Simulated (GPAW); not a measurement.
Runs of GPAW 26.7.0 on NiO. Symmetry: Fm-3m, No. 225, cubic system. The conventional cell has a = 4.172 Å, b = 4.172 Å, c = 4.172 Å, α = 90.00°, β = 90.00°, γ = 90.00°. Ni (site symmetry m-3m) is surrounded by 6 O at 2.09 Å. Around O (site symmetry m-3m) lie 6 Ni at 2.09 Å. 

```csv
level,cell,target pressure,gap on the mesh (eV),pressure (GPa),moment (μB),relaxed volume (Å³/atom)
PBEsol+D3,relaxed,-,none,0.0,1.06,(a)
PBEsol,relaxed to 10 GPa,10 GPa,none,9.8,0.98,-
PBEsol+D3(BJ)+ATM,relaxed,-,none,0.0,1.07,8.81
PBEsol,relaxed,-,none,-0.1,(c),8.87
PBEsol+D4,relaxed,-,none,-0.1,1.06,8.77
PBEsol,relaxed to 2 GPa,2 GPa,none,1.9,1.06,-
PBEsol,relaxed to 20 GPa,20 GPa,none,20.0,(b),-
```

Alike in all rows: task relaxation of cell and atoms; potentials or basis PAW data sets generated in the run's folder for this functional, pw; spin collinear, ferromagnetic start; k mesh 9 × 9 × 9; cutoff (eV) 800; smearing fermi-dirac 0.05 eV.

Question: Estimate the missing entries.

Answer: (a) 8.79; (b) 0.93; (c) 1.09.

Caveats: each step starts from the last one's moments, so a moment once lost doesn't come back; the stock nickel data set gives pressures a few GPa off other programs; the real-space grid changes only in steps as the cell moves; a cell with one magnetic atom can't hold antiferromagnetic order, which such compounds often take; semilocal functionals often make such compounds metallic where correlation or magnetic order opens a gap, which also shifts bond lengths; pairwise dispersion overbinds metals, which lowers pressure and volume (some runs).

A gap of «none» marks a metal or a gap under the smearing width.

Run times: 7 timed runs behind this (inputs of 2 atoms) took 1.9 to 3.8 min of wall time each (median 2.2 min), on one thread of Arm Neoverse V1 or Arm Neoverse V2. Among them: PBEsol+D3 cell relaxation, 1.9 min; PBEsol cell relaxation (4 runs), 2.2 to 2.6 min each; PBEsol+D4 cell relaxation, 3.8 min. The times give a sense of scale, and aren't a controlled comparison. The hosts were shared with other jobs, which can slow a run.
